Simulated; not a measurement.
**ThTe: a sweep of one setting**

```
CELL_PARAMETERS angstrom
3.86693 0.00000 0.00000
0.00000 3.86693 0.00000
0.00000 0.00000 3.86693
ATOMIC_POSITIONS crystal
Th 0.50000 0.50000 0.50000
Te 0.00000 0.00000 0.00000
```

Atoms are numbered in the order listed.

The cell is the one relaxed in the Materials Project (mp-1921), not relaxed further here; entries there can be hypothetical.

No spin–orbit coupling, which matters for the heavy atoms here.

Theory: DFT, PBE, PAW with the program's default frozen-core files, scalar-relativistic.

Numerical set-up: a Γ-centred 11×11×11 k mesh, Fermi–Dirac smearing of 0.05 eV, cutoff 420 eV, no spin polarisation. One setting is then changed at a time.

```csv
k mesh,free energy less the base's (meV/atom),P (GPa)
11×11×11 (base),0.0,-0.85
3×3×3,106,0.59
6×6×6,-25.4,-1.23
8×8×8,5.8,-0.67
15×15×15,-0.8,-0.87
```

Time and hardware: 5 timed runs behind this (inputs of 2 atoms) needed 3.4 to 40 s of wall time each (median 4.7 s), on one thread (processor not recorded). The program was a development build.
